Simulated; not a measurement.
**How Mg converges under other mixers and occupations**

Wanted: the cost and the effect of other mixers, smearings and limits on one cell of Mg. System: Mg, the measured crystal structure (space group P6_3/mmc); the cell holds 2 atoms. Source: COD entry 9013062.

Program: an electronic-structure code. Level of theory: DFT PBE, PAW, plane waves, scalar-relativistic. These are calculated values, not measurements.

**What is known from experiment.**

Magnesium, hexagonal close-packed (P6₃/mmc)

Q: What is the spacing of the hexagonal planes?
A: STEM fringes in the Mg layers of a Mg/Co multilayer give c/2 = 0.26 ± 0.01 nm, matching bulk Mg [3]. This agrees with the hexagonal close-packed structure but is too coarse to test a computed c.

Q: How stiff is it?
A: Nanoindentation of a diamond-polished polycrystal gives a Young modulus of 38 ± 2 GPa [2], below the usual 45 GPa or so.

Q: How well does it conduct?
A: At room temperature, a film on glass has a resistivity of 5.69 ± 0.06 μΩ cm, above the usual 4.4 μΩ cm or so, probably because of surface oxide or impurities [1]. Phonons and defects supply all of this, so a static, perfect crystal would show none.

Q: What do core-level spectra show?
A: XPS of an argon-sputtered film puts Mg 2p at 48.7 eV [6], a doubtful value about 1 eV below the usual one. In ball-milled Mg(B₃H₈)₂–MgH₂, a small, broad X-ray absorption peak near 1300 eV is assigned to metallic Mg at the surface [5].

Q: How does its deposition compare with sodium's?
A: In tetrahydrofuran, cyclic voltammetry places Mg deposition 0.57 V above that of Na [4], which is not a difference of standard potentials.

Sources

[1] "The highly tunable Mg-Ni-H switchable mirror system" (2005, arXiv:cond-mat/0503147)
[2] "Enhancing Magnesium Bioactivity for Biomedical Applications: Effects of Laser Texturing and Sandblasting on Surface Properties" (2024, doi:10.3390/ma17204978)
[3] "Investigation of the thermal stability of Mg/Co periodic multilayers for EUV applications" (2011, arXiv:1112.1292)
[4] "Magnesium-Sodium Hybrid Battery With High Voltage, Capacity and Cyclability" (2018, doi:10.3389/fchem.2018.00611)
[5] "Thermal Conversion of Unsolvated Mg(B3H8)2 to BH4– in the Presence of MgH2" (2021, doi:10.1021/acsaem.1c00159)
[6] "Destabilized Passivation Layer on Magnesium-Based Intermetallics as Potential Anode Active Materials for Magnesium Ion Batteries" (2019, doi:10.3389/fchem.2019.00007)

This is context; the session makes no direct comparison.

## (1) Starting point

Symmetry: P6_3/mmc, No. 194, hexagonal system. The conventional cell has a = 3.260 Å, b = 3.260 Å, c = 5.296 Å, α = 90.00°, β = 90.00°, γ = 120.00°. Around Mg (site symmetry -6m2) lie 12 Mg at 3.25 to 3.26 Å.

As a file:

```cif
data_structure
_symmetry_space_group_name_H-M 'P6_3/mmc'
_symmetry_Int_Tables_number 194
_cell_length_a 3.2599
_cell_length_b 3.2599
_cell_length_c 5.2960
_cell_angle_alpha 90.000
_cell_angle_beta 90.000
_cell_angle_gamma 120.000
_cell_volume 48.74
loop_
_atom_site_label
_atom_site_type_symbol
_atom_site_symmetry_multiplicity
_atom_site_Wyckoff_symbol
_atom_site_fract_x
_atom_site_fract_y
_atom_site_fract_z
_atom_site_occupancy
Mg1 Mg 2 c 0.33333 0.66667 0.25000 1
```

Atoms are counted from 1 in the order of input.yaml (Mg2 and so on).

Changes shown after the default run: cold smearing, width 0.15 eV; iteration limit 12; Anderson, β 0.8, history 12, no preconditioner; Broyden, β 0.3, history 2, no preconditioner; Broyden, β 0.5, history 3, no preconditioner; Broyden, β 1.0, history 2, no preconditioner; Fermi–Dirac width 0.001 eV, no switch to direct minimisation; Anderson, β 0.8, backtracking line search; one k-point (Gamma), no switch to direct minimisation.

The search for lower states is off throughout, and inputs that name a mixer don't switch to direct minimisation unless they say so. Spin polarisation is off.

## (2) Default SCF settings

The input, input.yaml:

```yaml
crystal:
  lattice:
    - [3.25990164, 0.0, 0.0]
    - [-1.62995082, 2.82315763, 0.0]
    - [0.0, 0.0, 5.296]
  atoms:
    - { symbol: Mg, position: [0.33333333, 0.66666667, 0.25] }
    - { symbol: Mg, position: [0.66666667, 0.33333333, 0.75] }
hamiltonian:
  xc: pbe
  pseudopotentials: { kind: paw }
basis:
  ecutwfc: 420
kpoints:
  mp_grid: { grid: [11, 11, 6] }
scf:
  occupations: { method: fermi_dirac, width: 0.1 }
  lower_state_search: "off"
output:
  forces: true
  stress: true
```

The log of the run, shortened:

```text
[...]
Pseudopotentials: kind: paw
Pseudopotential: Mg, paw, valence charge 10, recommended cutoff 420 eV (normal), Mg.paw
Functional definition: PBE
[...]
Crystal: 2 atoms, lattice volume = 48.740 Å³
Basis set: ecut = 420 eV, 989 PW (Γ), exchange–correlation on 48×48×72 points (8 copies of the dense FFT grid, shifted against one another)
Bands: 14, of which v1, the nominal top of the filled ones, is band 10 counted from 1 (9 counted from 0)
Symmetry: 24 space group operations
Space group: P63/mmc (ITA 194), of the structure as read, at distance tolerance 3.7e-5 Å
k-points: 64 of 726
[...]
SCF iter   1: F=—  HF=-3847.612896 eV  |F-HF|=—  |Δ(HF+E_count)|=         —  Δρ=9.84e-4  dr2=5.93e-4  ethr=1.77e-3  ⟨swp⟩=5.0  Hψ=4510  notcnv=0
[...]
SCF iter   6: F=-3847.612546 eV  HF=-3847.612546 eV  |F-HF|=6.82e-9  |Δ(HF+E_count)|=   2.61e-8  Δρ=4.60e-6  dr2=3.53e-9  ethr=1.63e-10  ⟨swp⟩=2.1  Hψ=2798  notcnv=0
[...]
SCF converged after 6 iterations
Free energy (F): -3847.612546 eV
[...]
E sigma→0 (E₀):  -3847.602270 eV
Entropy (-TS):   -0.020552 eV (-10.276 meV/atom)
Fermi energy:    5.172450 eV
[...]
--- Forces (eV/Å), atoms counted from 1 ---
  atom   1  Mg     0.00000000     0.00000000     0.00000000
  atom   2  Mg    -0.00000000    -0.00000000     0.00000000
[...]
--- Stress (GPa, compression-positive) ---
       -1.942798       0.000000       0.000000
        0.000000      -1.942798       0.000000
        0.000000       0.000000      -1.948673
  P = ⅓ Tr σ = -1.9448 GPa (-19.448 kbar)
```

It took 0.8 s on 2 threads of an x86-64 CPU, shared host; peak memory 0.36 GiB.

The reference: 6 iterations with the default settings (MSR1 mixing, preconditioner none); with no gap on the k-mesh.

## (3) Cold smearing, width 0.15 eV

Edit input.yaml of step 2 so:

```diff
@@ -16,4 +16,5 @@
 scf:
-  occupations: { method: fermi_dirac, width: 0.1 }
+  occupations: { method: cold, width: 0.15 }
   lower_state_search: "off"
+  max_iter: 40
 output:
```

The log of the run, shortened:

```text
[... 20 lines as in an earlier run ...]
SCF iter   1: F=—  HF=-3847.603055 eV  |F-HF|=—  |Δ(HF+E_count)|=         —  Δρ=1.02e-3  dr2=6.41e-4  ethr=1.77e-3  ⟨swp⟩=5.0  Hψ=4428  notcnv=0
[...]
SCF iter   5: F=-3847.602708 eV  HF=-3847.602708 eV  |F-HF|=7.93e-8  |Δ(HF+E_count)|=   2.63e-6  S|Δr|=    0.00e0  Δρ=1.60e-5  dr2=4.46e-8  ethr=5.00e-10  ⟨swp⟩=3.1  Hψ=3455  notcnv=0
[...]
SCF converged after 5 iterations
Stability not checked: this state was not tested for a lower state beside it, because cold or Methfessel-Paxton smearing, or corrected tetrahedra, fill the levels in a way that the test cannot read (fill_not_monotonic; see scf.lower_state_search)
Free energy (F): -3847.602708 eV
[...]
E sigma→0 (E₀):  -3847.604443 eV
Entropy (-TS):   0.005205 eV (2.602 meV/atom)
Fermi energy:    5.093849 eV
[...]
--- Forces (eV/Å), atoms counted from 1 ---
  atom   1  Mg     0.00000000     0.00000000     0.00000000
  atom   2  Mg    -0.00000000    -0.00000000     0.00000000
[...]
--- Stress (GPa, compression-positive) ---
       -1.997013       0.000000       0.000000
        0.000000      -1.997013       0.000000
        0.000000       0.000000      -1.998751
  P = ⅓ Tr σ = -1.9976 GPa (-19.976 kbar)
```

Run time: 0.75 s. Hardware: 2 threads of an x86-64 CPU, shared host; peak memory 0.36 GiB.

It takes 5 iterations (default 6). Against the default run: free energy shifted by +4.9 meV/atom, zero-width estimate shifted by -1.1 meV/atom, pressure -2.0 GPa against -1.9.

## (4) Iteration limit 12

Edit input.yaml of step 3 so:

```diff
@@ -16,5 +16,5 @@
 scf:
-  occupations: { method: cold, width: 0.15 }
+  occupations: { method: fermi_dirac, width: 0.1 }
   lower_state_search: "off"
-  max_iter: 40
+  max_iter: 12
 output:
```

The log of the run, shortened:

```text
[... 20 lines as in an earlier run ...]
SCF iter   1: F=—  HF=-3847.612896 eV  |F-HF|=—  |Δ(HF+E_count)|=         —  Δρ=9.84e-4  dr2=5.93e-4  ethr=1.77e-3  ⟨swp⟩=5.0  Hψ=4510  notcnv=0
[...]
SCF iter   5: F=-3847.612546 eV  HF=-3847.612546 eV  |F-HF|=5.31e-8  |Δ(HF+E_count)|=   2.50e-6  Δρ=1.37e-5  dr2=3.25e-8  ethr=5.00e-10  ⟨swp⟩=3.1  Hψ=3465  notcnv=0
[...]
SCF converged after 5 iterations
Stability not checked: this state was not tested for a lower state beside it, because too few of the mixer's solves of this state at the end of the SCF gave a reading for the test (the SCF was short, the solves that were read can be of a state that the SCF has left, the mixer's history [...]
Free energy (F): -3847.612546 eV
[...]
E sigma→0 (E₀):  -3847.602270 eV
Entropy (-TS):   -0.020552 eV (-10.276 meV/atom)
Fermi energy:    5.172470 eV
[... 24 lines left out: energy terms, forces, stress ...]
```

Wall time 0.73 s (2 threads of an x86-64 CPU, shared host); peak memory 0.37 GiB.

5 iterations against 6; the same free energy.

## (5) Anderson, β 0.8, history 12, no preconditioner

Edit input.yaml of step 4 so:

```diff
@@ -18,3 +18,5 @@
   lower_state_search: "off"
-  max_iter: 12
+  algorithm: density_mixing
+  max_iter: 40
+  mixing: { algorithm: anderson, ndim: 12, beta: 0.8, preconditioner: none }
 output:
```

The log of the run, shortened:

```text
[... 20 lines as in an earlier run ...]
SCF iter   1: F=—  HF=-3847.612896 eV  |F-HF|=—  |Δ(HF+E_count)|=         —  Δρ=9.84e-4  dr2=5.93e-4  ethr=1.77e-3  ⟨swp⟩=5.0  Hψ=4510  notcnv=0
[...]
SCF iter   4: F=-3847.612546 eV  HF=-3847.612546 eV  |F-HF|=3.54e-9  |Δ(HF+E_count)|=   1.81e-6  Δρ=7.97e-6  dr2=1.66e-8  ethr=5.00e-10  ⟨swp⟩=2.9  Hψ=3471  notcnv=0
[...]
SCF converged after 4 iterations
Stability not checked: this state was not tested for a lower state beside it, because the mixer in use, unlike msr1, does not test its closes by its own steps (another_mixer; see scf.mixing.algorithm and scf.lower_state_search)
Free energy (F): -3847.612546 eV
[...]
E sigma→0 (E₀):  -3847.602270 eV
Entropy (-TS):   -0.020553 eV (-10.276 meV/atom)
Fermi energy:    5.172426 eV
[... 24 lines left out: energy terms, forces, stress ...]
```

It took 0.72 s on 2 threads of an x86-64 CPU, shared host; peak memory 0.36 GiB.

Compared with step 2: the same free energy; 4 iterations in place of 6.

## (6) Broyden, β 0.3, history 2, no preconditioner

Edit input.yaml of step 5 so:

```diff
@@ -20,3 +20,3 @@
   max_iter: 40
-  mixing: { algorithm: anderson, ndim: 12, beta: 0.8, preconditioner: none }
+  mixing: { algorithm: broyden, ndim: 2, beta: 0.3, preconditioner: none }
 output:
```

The log of the run, shortened:

```text
[... 20 lines as in an earlier run ...]
SCF iter   1: F=—  HF=-3847.612946 eV  |F-HF|=—  |Δ(HF+E_count)|=         —  Δρ=9.86e-4  dr2=5.94e-4  ethr=1.77e-3  ⟨swp⟩=5.0  Hψ=4507  notcnv=0
[...]
SCF iter   5: F=-3847.612546 eV  HF=-3847.612546 eV  |F-HF|=8.65e-10  |Δ(HF+E_count)|=   2.83e-7  Δρ=2.25e-6  dr2=1.33e-9  ethr=5.00e-10  ⟨swp⟩=4.5  Hψ=2637  notcnv=0
[...]
SCF converged after 5 iterations
[... 1 line as in an earlier run ...]
Free energy (F): -3847.612546 eV
[...]
E sigma→0 (E₀):  -3847.602270 eV
Entropy (-TS):   -0.020552 eV (-10.276 meV/atom)
Fermi energy:    5.172443 eV
[... 24 lines left out: energy terms, forces, stress ...]
```

Run time: 0.92 s. Hardware: 2 threads of an x86-64 CPU, shared host; peak memory 0.36 GiB.

It takes 5 iterations (default 6). Against the default run: the same free energy.

## (7) Broyden, β 0.5, history 3, no preconditioner

Edit input.yaml of step 6 so:

```diff
@@ -20,3 +20,3 @@
   max_iter: 40
-  mixing: { algorithm: broyden, ndim: 2, beta: 0.3, preconditioner: none }
+  mixing: { algorithm: broyden, ndim: 3, beta: 0.5, preconditioner: none }
 output:
```

The log of the run, shortened:

```text
[... 20 lines as in an earlier run ...]
SCF iter   1: F=—  HF=-3847.612946 eV  |F-HF|=—  |Δ(HF+E_count)|=         —  Δρ=9.86e-4  dr2=5.94e-4  ethr=1.77e-3  ⟨swp⟩=5.0  Hψ=4507  notcnv=0
[...]
SCF iter   5: F=-3847.612546 eV  HF=-3847.612546 eV  |F-HF|=1.20e-8  |Δ(HF+E_count)|=   7.17e-8  Δρ=5.40e-6  dr2=6.73e-9  ethr=5.00e-10  ⟨swp⟩=4.0  Hψ=3103  notcnv=0
[...]
SCF converged after 5 iterations
[... 1 line as in an earlier run ...]
Free energy (F): -3847.612546 eV
[...]
E sigma→0 (E₀):  -3847.602270 eV
Entropy (-TS):   -0.020552 eV (-10.276 meV/atom)
Fermi energy:    5.172457 eV
[... 24 lines left out: energy terms, forces, stress ...]
```

It took 0.74 s on 2 threads of an x86-64 CPU, shared host; peak memory 0.37 GiB.

5 iterations against 6; the same free energy.

## (8) Broyden, β 1.0, history 2, no preconditioner

Edit input.yaml of step 7 so:

```diff
@@ -20,3 +20,3 @@
   max_iter: 40
-  mixing: { algorithm: broyden, ndim: 3, beta: 0.5, preconditioner: none }
+  mixing: { algorithm: broyden, ndim: 2, beta: 1.0, preconditioner: none }
 output:
```

The log of the run, shortened:

```text
[... 20 lines as in an earlier run ...]
SCF iter   1: F=—  HF=-3847.612946 eV  |F-HF|=—  |Δ(HF+E_count)|=         —  Δρ=9.86e-4  dr2=5.94e-4  ethr=1.77e-3  ⟨swp⟩=5.0  Hψ=4507  notcnv=0
SCF iter   2: F=—  HF=-3847.612587 eV  |F-HF|=—  |Δ(HF+E_count)|=   3.59e-4  Δρ=4.14e-4  dr2=3.59e-5  ethr=2.97e-6  ⟨swp⟩=2.2  Hψ=2011  notcnv=0  κ⁻¹=1.0e0(r=1)
SCF iter   3: F=—  HF=-3847.612551 eV  |F-HF|=—  |Δ(HF+E_count)|=   3.55e-5  Δρ=1.33e-4  dr2=3.35e-6  ethr=1.79e-7  ⟨swp⟩=2.0  Hψ=1543  notcnv=0  κ⁻¹=3.9e-2(r=2)
SCF iter   4: F=-3847.612546 eV  HF=-3847.612546 eV  |F-HF|=2.18e-8  |Δ(HF+E_count)|=   4.64e-6  Δρ=7.89e-6  dr2=1.11e-8  ethr=5.00e-10  ⟨swp⟩=3.0  Hψ=3485  notcnv=0
SCF 1 converged in 4 iterations: F = -3847.612546 eV  dr2 = 1.11e-8
SCF converged after 4 iterations
[... 1 line as in an earlier run ...]
Free energy (F): -3847.612546 eV
Harris-Foulkes:  -3847.612546 eV  (|F-HF|=2.18e-8)
Internal energy: -3847.591994 eV  (E = F + TS)
E sigma→0 (E₀):  -3847.602270 eV
Entropy (-TS):   -0.020552 eV (-10.276 meV/atom)
Fermi energy:    5.172452 eV
[... 24 lines left out: energy terms, forces, stress ...]
```

Run time: 0.81 s. Hardware: 2 threads of an x86-64 CPU, shared host; peak memory 0.36 GiB.

4 iterations against 6; the same free energy.

## (9) Fermi–Dirac width 0.001 eV, no switch to direct minimisation

Edit input.yaml of step 8 so:

```diff
@@ -16,3 +16,3 @@
 scf:
-  occupations: { method: fermi_dirac, width: 0.1 }
+  occupations: { method: fermi_dirac, width: 0.001 }
   lower_state_search: "off"
@@ -20,3 +20,3 @@
   max_iter: 40
-  mixing: { algorithm: broyden, ndim: 2, beta: 1.0, preconditioner: none }
+  mixing: {}
 output:
```

The log of the run, shortened:

```text
[... 20 lines as in an earlier run ...]
SCF iter   1: F=—  HF=-3847.605240 eV  |F-HF|=—  |Δ(HF+E_count)|=         —  Δρ=1.10e-3  dr2=7.68e-4  ethr=1.77e-3  ⟨swp⟩=6.0  Hψ=4796  notcnv=0
[...]
SCF iter   6: F=-3847.605186 eV  HF=-3847.605186 eV  |F-HF|=4.22e-10  |Δ(HF+E_count)|=  3.76e-10  Δρ=1.16e-6  dr2=2.05e-10  ethr=8.76e-12  ⟨swp⟩=1.0  Hψ=2574  notcnv=0
the last iteration of the SCF fills more bands at one k-point than at another: 9 at k=16 and 12 at k=43 (a band counts as filled where it holds over half of its capacity, the bands of one level by their mean; [...]
SCF converged after 6 iterations
Free energy (F): -3847.605186 eV
[...]
E sigma→0 (E₀):  -3847.605182 eV
Entropy (-TS):   -0.000009 eV (-0.005 meV/atom)
Fermi energy:    5.080794 eV
[...]
--- Forces (eV/Å), atoms counted from 1 ---
  atom   1  Mg    -0.00000000     0.00000000     0.00000000
  atom   2  Mg    -0.00000000    -0.00000000     0.00000000
[...]
--- Stress (GPa, compression-positive) ---
       -1.975469       0.000000       0.000000
       -0.000000      -1.975469       0.000000
        0.000000       0.000000      -2.070150
  P = ⅓ Tr σ = -2.0070 GPa (-20.070 kbar)
```

Run time: 0.87 s. Hardware: 2 threads of an x86-64 CPU, shared host; peak memory 0.37 GiB.

6 iterations, as in the default run; free energy shifted by +3.7 meV/atom, zero-width estimate shifted by -1.5 meV/atom, pressure -2.0 GPa against -1.9.

## (10) Anderson, β 0.8, backtracking line search

Edit input.yaml of step 9 so:

```diff
@@ -16,3 +16,3 @@
 scf:
-  occupations: { method: fermi_dirac, width: 0.001 }
+  occupations: { method: fermi_dirac, width: 0.1 }
   lower_state_search: "off"
@@ -20,3 +20,3 @@
   max_iter: 40
-  mixing: {}
+  mixing: { algorithm: anderson, beta: 0.8, globalisation: backtrack }
 output:
```

The log of the run, shortened:

```text
[... 20 lines as in an earlier run ...]
[...]
SCF iter   1: F=—  HF=-3847.612489 eV  |F-HF|=—  |Δ(HF+E_count)|=         —  Δρ=9.28e-4  dr2=5.39e-4  ethr=8.79e-7  ⟨swp⟩=2.8  Hψ=6741  notcnv=0
[...]
SCF iter   4: F=-3847.612546 eV  HF=-3847.612546 eV  |F-HF|=2.94e-8  |Δ(HF+E_count)|=   4.03e-7  Δρ=1.37e-5  dr2=3.10e-8  ethr=1.50e-10  ⟨swp⟩=4.5  Hψ=3151  notcnv=0
[...]
SCF converged after 4 iterations
[... 1 line as in an earlier run ...]
Free energy (F): -3847.612546 eV
[...]
E sigma→0 (E₀):  -3847.602270 eV
Entropy (-TS):   -0.020552 eV (-10.276 meV/atom)
Fermi energy:    5.172483 eV
[... 24 lines left out: energy terms, forces, stress ...]
```

Wall time 0.97 s (2 threads of an x86-64 CPU, shared host); peak memory 0.36 GiB.

Compared with step 2: the same free energy; 4 iterations in place of 6.

## (11) One k-point (Gamma), no switch to direct minimisation

Edit input.yaml of step 10 so:

```diff
@@ -14,3 +14,3 @@
 kpoints:
-  mp_grid: { grid: [11, 11, 6] }
+  mp_grid: { grid: [1, 1, 1] }
 scf:
@@ -20,3 +20,3 @@
   max_iter: 40
-  mixing: { algorithm: anderson, beta: 0.8, globalisation: backtrack }
+  mixing: {}
 output:
```

The log of the run, shortened:

```text
[... 13 lines as in an earlier run ...]
k-points: 1
[... 6 lines as in an earlier run ...]
SCF iter   1: F=—  HF=-3853.566685 eV  |F-HF|=—  |Δ(HF+E_count)|=         —  Δρ=1.83e-2  dr2=2.55e-1  ethr=1.77e-3  ⟨swp⟩=6.0  Hψ=74  notcnv=0
[...]
SCF iter   6: F=-3853.537378 eV  HF=-3853.537378 eV  |F-HF|=1.11e-9  |Δ(HF+E_count)|=   2.02e-8  Δρ=3.52e-6  dr2=5.56e-9  ethr=2.95e-10  ⟨swp⟩=2.0  Hψ=47  notcnv=0
[...]
SCF converged after 6 iterations
Free energy (F): -3853.537378 eV
[...]
E sigma→0 (E₀):  -3853.428257 eV
Entropy (-TS):   -0.218242 eV (-109.121 meV/atom)
Fermi energy:    3.766551 eV
[...]
--- Forces (eV/Å), atoms counted from 1 ---
  atom   1  Mg    -0.00000000     0.00000000     0.00000000
  atom   2  Mg    -0.00000000    -0.00000000     0.00000000
[...]
--- Stress (GPa, compression-positive) ---
      -33.262270       0.000000       0.000000
        0.000000     -33.262270       0.000000
        0.000000       0.000000      21.786591
  P = ⅓ Tr σ = -14.9126 GPa (-149.126 kbar)
```

Wall time 0.4 s (2 threads of an x86-64 CPU, shared host); peak memory 0.31 GiB.

The count stays at 6. Against the default run: free energy shifted by -2962 meV/atom, pressure -14.9 GPa against -1.9.

The setting is a deliberately weak one: read the shift, not the values.

## (12) The runs side by side

| step | settings | iterations | time | against the default run |
| --- | --- | --- | --- | --- |
| 2 | default SCF settings | 6 | 0.8 s | reference |
| 3 | cold smearing, width 0.15 eV | 5 | 0.75 s | free energy shifted by +4.9 meV/atom, zero-width estimate shifted by -1.1 meV/atom, pressure -2.0 GPa against -1.9 |
| 4 | iteration limit 12 | 5 | 0.73 s | the same free energy |
| 5 | Anderson, β 0.8, history 12, no preconditioner | 4 | 0.72 s | the same free energy |
| 6 | Broyden, β 0.3, history 2, no preconditioner | 5 | 0.92 s | the same free energy |
| 7 | Broyden, β 0.5, history 3, no preconditioner | 5 | 0.74 s | the same free energy |
| 8 | Broyden, β 1.0, history 2, no preconditioner | 4 | 0.81 s | the same free energy |
| 9 | Fermi–Dirac width 0.001 eV, no switch to direct minimisation | 6 | 0.87 s | free energy shifted by +3.7 meV/atom, zero-width estimate shifted by -1.5 meV/atom, pressure -2.0 GPa against -1.9 |
| 10 | Anderson, β 0.8, backtracking line search | 4 | 0.97 s | the same free energy |
| 11 | one k-point (Gamma), no switch to direct minimisation | 6 | 0.4 s | free energy shifted by -2962 meV/atom, pressure -14.9 GPa against -1.9 |

Decimal logarithm of the largest residual (eV) by iteration, counted through all cycles of a run (8 of the 10 runs):

```
iteration  step 2  step 3  step 4  step 5  step 6  step 7  step 8  step 9
        1    -3.2    -3.2    -3.2    -3.2    -3.2    -3.2    -3.2    -3.1
        2    -3.6    -3.5    -3.6    -4.7    -3.6    -4.0    -4.4    -3.8
        3    -4.7    -4.6    -4.7    -5.8    -4.9    -5.5    -5.5    -5.4
        4    -5.6    -5.6    -5.6    -7.8    -6.6    -7.0    -8.0    -6.6
        5    -7.5    -7.4    -7.5       -    -8.9    -8.2       -    -8.8
        6    -8.5       -       -       -       -       -       -    -9.7
```

## (13) What came out

```
                                                              quantity                                                                   value
                                                           default run                                 6 iterations, with no gap on the k-mesh
                  fewest iterations to that state among the runs shown                      4 (Anderson, β 0.8, history 12, no preconditioner)
                                                 most iterations to it                                                6 (default SCF settings)
           runs that end in another state, among changes of path alone                                                                       0
largest shift of the free energy by occupations, cutoff, mesh or field  -2962 meV/atom (one k-point (Gamma), no switch to direct minimisation)
```

In words: 7 runs solve the same problem and reach the default's state, in 4 to 6 iterations: there the settings change the path, not the answer. Occupations, cutoff, mesh and fields change the problem that is solved, not just the path; the largest shift here is that of “one k-point (Gamma), no switch to direct minimisation”. Counts include iterations that the program adds to test a close, so a difference of one or two ranks nothing. The starting density is a sum of atomic densities corrected by a trained network, so it is already close to self-consistency.
